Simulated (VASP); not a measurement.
LaP:

```
P La
1.0
     0.00000    3.05451    3.05451
     3.05451    0.00000    3.05451
     3.05451    3.05451    0.00000
P La
1 1
Direct
  0.50000 0.50000 0.50000
  0.00000 0.00000 0.00000
```

- Program: VASP 6.6.1
- Task: relaxation of cell and atoms
- Functional: PBE
- Potentials or basis: VASP PAW PBE potentials, release 64 (P, La)
- Cutoff: 600 eV
- k mesh: 5 × 5 × 5
- Occupations: methfessel-paxton, width 0.0578 eV
- Spin: no spin polarisation

At the start: pressure -1.8 GPa; volume 28.50 Å³/atom.

Where does the relaxation end?

Over 3 steps the energy falls by 4.6 meV/atom and the volume is 27.71 Å³/atom (-2.8 %); space group Fm-3m (No. 225, to 0.05 Å).

Step by step:
```csv
step,energy change (eV),largest force (eV/Å),pressure (GPa),volume (Å³)
1,0.0000,0.0000,-1.82,57.00
2,-0.0047,0.0000,1.42,54.37
3,-0.0092,0.0000,0.00,55.42
```

Final structure:
```
P La
1.0
     0.00000    3.02614    3.02614
     3.02614    0.00000    3.02614
     3.02614    3.02614    0.00000
P La
1 1
Direct
  0.50000 0.50000 0.50000
  0.00000 0.00000 0.00000
```

Cost: the PBE cell relaxation behind this (2 atoms in its input) took 82 s (wall time) on one MPI rank of Intel Xeon Platinum 8488C (Sapphire Rapids). Command: `mpirun -np 1 vasp_std > vasp.out`. The host was shared with other jobs, which can slow a run.
